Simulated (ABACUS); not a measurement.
Runs of ABACUS 3.10.1 on SnP. Symmetry: Fm-3m, No. 225, cubic system. Conventional cell: a = 5.559 Å, b = 5.559 Å, c = 5.559 Å, α = 90.00°, β = 90.00°, γ = 90.00°. Sn (site symmetry m-3m) is surrounded by 6 P at 2.78 Å. Around P (site symmetry m-3m) lie 6 Sn at 2.78 Å. The cell comes from a database or a generator and needn't be the stable form of this composition.

```tsv
task	potentials or basis	cell	gap on the mesh (eV)	pressure (GPa)	V0 of scaled cells (Å³/atom)	B0 (GPa)
single point	PseudoDojo NC SR 0.4.1 PBE standard, TZDP LCAO (the cutoffs set its grid)	as given	none	1.7	-	-
single point	PseudoDojo NC SR 0.4.1 PBE standard, DZP LCAO (the cutoffs set its grid)	atoms moved at random, drawn with an rms of 0.05 Å	none	2.9	-	-
equation of state	PseudoDojo NC SR 0.4.1 PBE standard, TZDP LCAO (the cutoffs set its grid)	as given	-	-	(b)	70
equation of state	PseudoDojo NC SR 0.4.1 PBE standard, DZP LCAO (the cutoffs set its grid)	as given	-	-	22.23	(a)
single point	PseudoDojo NC SR 0.4.1 PBE standard, DZP LCAO (the cutoffs set its grid)	as given	none	2.6	-	-
```

Alike in all rows: level PBE; no spin polarisation; k mesh 8 × 8 × 8; cutoff (eV) 1361; smearing fermi-dirac 0.05 eV.

**Question.** Estimate the missing entries.

**Answer.** (a) 68; (b) 21.96.

Caveats: the atomic orbitals were generated for these runs and aren't a published set; the basis of atomic orbitals isn't converged, which shifts pressures, moduli and gaps.

A k mesh can miss the band edges, and the runs leave out spin-orbit coupling on Sn.

A gap of «none» marks a metal or a gap under the smearing width.

Wall-clock times with 2 atoms in the input: PBE single point (3 runs), 3.6 to 7.7 s each; PBE equation of state (2 runs), 26 to 56 s each. They ran on 4 MPI ranks of AMD EPYC 7B13 (Zen 3). Launch command: `OMP_NUM_THREADS=1 mpirun -np 4 abacus > log`. This isn't a like-for-like benchmark. The hosts were shared with other jobs.
